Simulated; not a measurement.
# MgNi3C (Pm-3m): a series of runs, part 2 of 2

Earlier steps stand in the parts before.

## 5. Single point, PBEsol, collinear spin, ferromagnetic start

input.yaml

```yaml
crystal:
  lattice:
    - [3.8089, 0.0, 0.0]
    - [0.0, 3.8089, 0.0]
    - [0.0, 0.0, 3.8089]
  atoms:
    - { symbol: Ni, position: [0.5, 0.5, 0.0], spin: 2.5 }
    - { symbol: Ni, position: [0.5, 0.0, 0.5], spin: 2.5 }
    - { symbol: Ni, position: [0.0, 0.5, 0.5], spin: 2.5 }
    - { symbol: Mg, position: [0.0, 0.0, 0.0] }
    - { symbol: C, position: [0.5, 0.5, 0.5] }
hamiltonian:
  xc: pbesol
  pseudopotentials: { kind: paw }
magnetization:
  spin_polarized: true
kpoints:
  mp_grid: { grid: [7, 7, 7] }
scf:
  occupations: { method: fermi_dirac, width: 0.05 }
output:
  forces: true
  stress: true
  eigenvalues: true
  write_density: true
  write_potential: true
  elf: true
  volumetric_format: npy
```

Potentials or basis: built-in PAW.

On the command line:

```console
$ dft run input.yaml --threads 2 --pin off --max-ram 5632MiB --backend cpu --events-out ev --progress --plain --runs-dir out
```

The log of the run:

```text
Warning: where an SCF of this run starts from atoms to list the orders of its open shells, Ni (sites 0, 1, 2, from 0) starts with 2.00 μB on its 3d shell, in the place of the 2.50 μB that the deck gives it: its open shells can hold no more by Hund's first rule. To start from spheres of the given moment, type scf.initial_density.shell_occupations: []
Warning: RAYON_NUM_THREADS=2 ignored (pool sized by the plan → 2); use --threads N
Engine: dft, aarch64-unknown-linux-gnu
Pseudopotentials: kind: paw
Pseudopotential: Ni, paw, valence charge 18, recommended cutoff 420 eV (normal), Ni.paw
Pseudopotential: Mg, paw, valence charge 10, recommended cutoff 420 eV (normal), Mg.paw
Pseudopotential: C, paw, valence charge 4, recommended cutoff 420 eV (normal), C.paw
Functional definition: PBEsol
  exchange = pbesol_x
  correlation = pbesol_c
Crystal: 5 atoms, lattice volume = 55.258 Å³
Basis set: ecut = 420 eV, 1045 PW (Γ), exchange–correlation on 54×54×54 points (8 copies of the dense FFT grid, shifted against one another)
Bands: 46, of which v1, the nominal top of the filled ones, is band 34 counted from 1 (33 counted from 0)
Symmetry: 48 space group operations
Space group: Pm-3m (ITA 221), of the structure as read, at distance tolerance 3.8e-5 Å
Magnetic group: BNS 221.92 (UNI 1594), of the structure as read, at distance tolerance 3.8e-5 Å
k-points: 20 of 343
Non-local potential: Ni, projectors of the file, l = 0: 3, l = 1: 2, l = 2: 3, l = 3: 1
Non-local potential: Mg, projectors of the file, l = 0: 3, l = 1: 2, l = 2: 1
Non-local potential: C, projectors of the file, l = 0: 2, l = 1: 2, l = 2: 1
PAW form: soft (Blöchl's): semilocal exchange-correlation on the pseudo side does not see the compensation charge
PAW frozen core: Ni, regenerated for the run's functional, and the local potential with it (the file was generated under x = pbe(κ = 0.804, μ = 0.2195149727645171), c = pbe(β = 0.06672455060314922))
PAW frozen core: Mg, regenerated for the run's functional, and the local potential with it (the file was generated under x = pbe(κ = 0.804, μ = 0.2195149727645171), c = pbe(β = 0.06672455060314922))
[... 33 lines left out ...]
Harris-Foulkes:  -19574.481435 eV  (|F-HF|=3.23e-9)
Internal energy: -19574.445047 eV  (E = F + TS)
E sigma→0 (E₀):  -19574.463241 eV
Entropy (-TS):   -0.036388 eV (-7.278 meV/atom)
Fermi energy:    14.378155 eV
--- Per-component energies (eV) ---
  E_band       = -1297.013425
  E_kinetic    = 1016.897061
  E_local      = -13222.863639  (includes V_loc(G=0)·N_el)
  E_nonlocal   = 2036.894896
  E_hartree    = 5454.581942
  E_xc         = -330.945042
  E_vxc        = -426.042721  (∫ρ·V_xc dr)
  E_paw        = -5165.089558  (= ΣΔE_a)
  E_vpaw       = -1611.073289  (= ΣTr[D̂ρ^β])
  E_aug_tail   = 0.001738  (compensation charges beyond the density's cutoff)
  E_ewald      = -9364.594273
  E_core_change = 0.671829  (= ΣΔE_core)
  E_smearing   = -0.036388  (= −TS)
  E_closure    = 0.000000  (closes the sum)
  Σ components = -19574.481435   (vs F -19574.481435, Δ=0.00e0)
--- Forces (eV/Å), atoms counted from 1 ---
  atom   1  Ni     0.00000000    -0.00000000     0.00000000
  atom   2  Ni     0.00000000    -0.00000000     0.00000000
  atom   3  Ni     0.00000000    -0.00000000     0.00000000
  atom   4  Mg    -0.00000000    -0.00000000     0.00000000
  atom   5  C      0.00000000     0.00000000    -0.00000000
  max |Σ_I F_I| component: 1.08e-28 eV/Å
--- Stress (GPa, compression-positive) ---
       -5.271398       0.000000       0.000000
        0.000000      -5.271398       0.000000
        0.000000      -0.000000      -5.271398
  P = ⅓ Tr σ = -5.2714 GPa (-52.714 kbar)
--- Band table (eV; the first three rows and the last of 40) ---
  k-point 0 ↑: bands = ["-88.5832", "-88.5711", "-88.5711", "-60.2328", "-49.5657", "-49.5657", "-49.5657", "-48.9165", "-48.9165", "-48.9165", "-48.9091", "-48.9091", "-48.9091", "-27.1794", "-27.1794", "-27.1794", "0.8544", "8.1038", "10.9404", "10.9404", "10.9404", "11.0201", "11.0201", "11.0201", "11.3295", "11.3295", "12.7096", "12.7096", "13.0082", "13.0082", "13.0082", "13.6426", "13.6426", "13.6426", "13.9145", "17.6244", "19.3643", "19.3643", "19.6407", "19.6407", "19.6407", "26.0133", "26.0133", "26.0133", "27.8785", "27.8785"]
  k-point 1 ↑: bands = ["-88.5827", "-88.5716", "-88.5711", "-60.2328", "-49.5655", "-49.5655", "-49.5653", "-48.9169", "-48.9162", "-48.9162", "-48.9096", "-48.9096", "-48.9092", "-27.1800", "-27.1795", "-27.1795", "0.9807", "8.1583", "10.1448", "10.5487", "10.5487", "11.0538", "11.3392", "11.3392", "11.3656", "11.4533", "12.7107", "12.9274", "12.9716", "13.0179", "13.0179", "13.6428", "13.7780", "13.7780", "13.8453", "17.7666", "18.6058", "19.4437", "19.7372", "19.7372", "20.9398", "24.8117", "24.8487", "24.8487", "27.9586", "29.1293"]
  k-point 2 ↑: bands = ["-88.5813", "-88.5731", "-88.5711", "-60.2328", "-49.5651", "-49.5651", "-49.5645", "-48.9178", "-48.9154", "-48.9154", "-48.9108", "-48.9108", "-48.9094", "-27.1812", "-27.1795", "-27.1795", "1.3004", "7.9174", "9.5048", "10.1891", "10.1891", "11.1347", "11.1593", "11.5291", "11.5291", "11.7810", "12.7067", "12.8774", "12.8843", "13.0168", "13.0168", "13.6431", "13.6496", "14.1368", "14.1368", "17.8570", "18.3400", "19.7026", "19.9336", "19.9336", "22.9354", "23.0041", "23.5167", "23.5167", "28.1868", "29.7893"]
  k-point 19 ↓: bands = ["-88.5755", "-88.5749", "-88.5749", "-60.2326", "-49.6220", "-49.5345", "-49.5345", "-48.9399", "-48.9396", "-48.9396", "-48.8884", "-48.8884", "-48.8881", "-27.1813", "-27.1813", "-27.1813", "3.1642", "7.5026", "7.5026", "7.5568", "10.5661", "11.7940", "11.9617", "11.9617", "12.2727", "12.2727", "12.3535", "12.8337", "12.8337", "13.0346", "13.3525", "13.3525", "13.7070", "14.1400", "14.1400", "15.7156", "15.7156", "16.0218", "19.3107", "23.2624", "23.6024", "23.6024", "27.7696", "30.5949", "30.5949", "31.5317"]
```

v_z.tsv:

```text
# z_ang	v_es[eV]	v_tot_up[eV]	v_tot_dn[eV]
# format = dft-planar-average/11
# xc	pbesol
# density_cutoff_ev	1680
# datasets	Ni=:simpson_from_first_knot:soft:shift=-1124341	Mg=:simpson_from_first_knot:soft:shift=-930636	C=:simpson_from_first_knot:soft:shift=-124771
# lattice	3.808900000	0.000000000	0.000000000
# lattice	0.000000000	3.808900000	0.000000000
# lattice	0.000000000	0.000000000	3.808900000
# sites	5
# site	28	1.904450000	1.904450000	0.000000000
# site	28	1.904450000	0.000000000	1.904450000
# site	28	0.000000000	1.904450000	1.904450000
# site	12	0.000000000	0.000000000	0.000000000
# site	6	1.904450000	1.904450000	1.904450000
0.000000	1.632136e-1	-1.143063e1	-1.143063e1
0.141070	9.100419e-1	-1.057750e1	-1.057750e1
0.282141	2.994006e0	-8.204991e0	-8.204991e0
0.423211	5.946624e0	-4.841298e0	-4.841298e0
0.564281	9.040943e0	-1.316442e0	-1.316442e0
0.705352	1.155131e1	1.496069e0	1.496070e0
[... 19 lines left out ...]
3.526759	2.994006e0	-8.204991e0	-8.204991e0
3.667830	9.100419e-1	-1.057750e1	-1.057750e1
```

It took 5.7 s on 2 threads of Arm Neoverse V2, shared host; peak memory 0.42 GiB.

Results:

- Free energy: -19574.4814 eV
- Pressure: -5.3 GPa
- Band gap on the k mesh: none (metal or under the smearing width)
- Net moment: 0.00 μB per cell
- Absolute moment: 0.00 μB per cell

Caveat: the starting moments collapsed, and a magnetic state may lie lower; the PAW data sets come from PBE, with cores solved anew for the run's functional, which leaves a small shift of forces and pressure; the starting moments weren't kept.

## 6. Single point, PBEsol, non-collinear spin, random start

input.yaml

```yaml
crystal:
  lattice:
    - [3.8089, 0.0, 0.0]
    - [0.0, 3.8089, 0.0]
    - [0.0, 0.0, 3.8089]
  atoms:
    - { symbol: Ni, position: [0.5, 0.5, 0.0], spin: 0.99, spin_axis: [-0.586, 0.79, -0.116] }
    - { symbol: Ni, position: [0.5, 0.0, 0.5], spin: 0.75, spin_axis: [-0.483, 0.562, -0.115] }
    - { symbol: Ni, position: [0.0, 0.5, 0.5], spin: 0.04, spin_axis: [-0.009, -0.014, -0.036] }
    - { symbol: Mg, position: [0.0, 0.0, 0.0] }
    - { symbol: C, position: [0.5, 0.5, 0.5] }
hamiltonian:
  xc: pbesol
  pseudopotentials: { kind: paw }
magnetization:
  noncollinear: true
  spin_orbit: false
kpoints:
  mp_grid: { grid: [5, 5, 5] }
scf:
  occupations: { method: fermi_dirac, width: 0.05 }
output:
  forces: true
  stress: true
  eigenvalues: true
```

Potentials or basis: built-in PAW.

On the command line:

```console
$ dft run input.yaml --threads 2 --pin off --max-ram 5632MiB --backend cpu --events-out ev --progress --plain --runs-dir out
```

Wall time 33 s (2 threads of Arm Neoverse V2, shared host); peak memory 0.55 GiB.

It converged, with:

```
Free energy            : -19574.4630 eV
Pressure               : -5.1 GPa
Band gap on the k mesh : none (metal or under the smearing width)
Net moment             : 0.51 μB per cell
Absolute moment        : 0.51 μB per cell
```

Levels at points of the mesh, in eV from the Fermi level:
```
           k point  band 66  band 67  band 68  band 69  band 70  band 71
(0.00, 0.00, 0.00)    -0.64    -0.64    -0.64    -0.56    -0.40     3.19
```

Moments on the atoms (μB; x, y, z):
```
Ni  -0.10  0.12 -0.02
Ni  -0.10  0.12 -0.02
Ni  -0.10  0.12 -0.02
Mg   0.00  0.00  0.00
C   -0.05  0.06 -0.01
```

Caveat: the PAW data sets come from PBE, with cores solved anew for the run's functional, which leaves a small shift of forces and pressure; the starting moments weren't kept.

## 7. Overview

```tsv
spin	k mesh	gap on the mesh (eV)	pressure (GPa)	moment (μB)
collinear, antiferromagnetic start	7 × 7 × 7	none	-5.3	0.00
collinear, ferrimagnetic start	7 × 7 × 7	none	-5.3	0.00
collinear, random start	7 × 7 × 7	none	-5.3	0.00
non-collinear, random start	5 × 5 × 5	none	-5.1	0.51
```

Alike in all rows: task single point; level PBEsol; potentials or basis built-in PAW; cell as given; cutoff (eV) 420; smearing fermi-dirac 0.05 eV.

Every run on the cell as given and a fine mesh finds a metal.

Caveats: the PAW data sets come from PBE, with cores solved anew for the run's functional, which leaves a small shift of forces and pressure; the starting moments weren't kept.

Absolute energies hang on the potentials; compare differences alone.
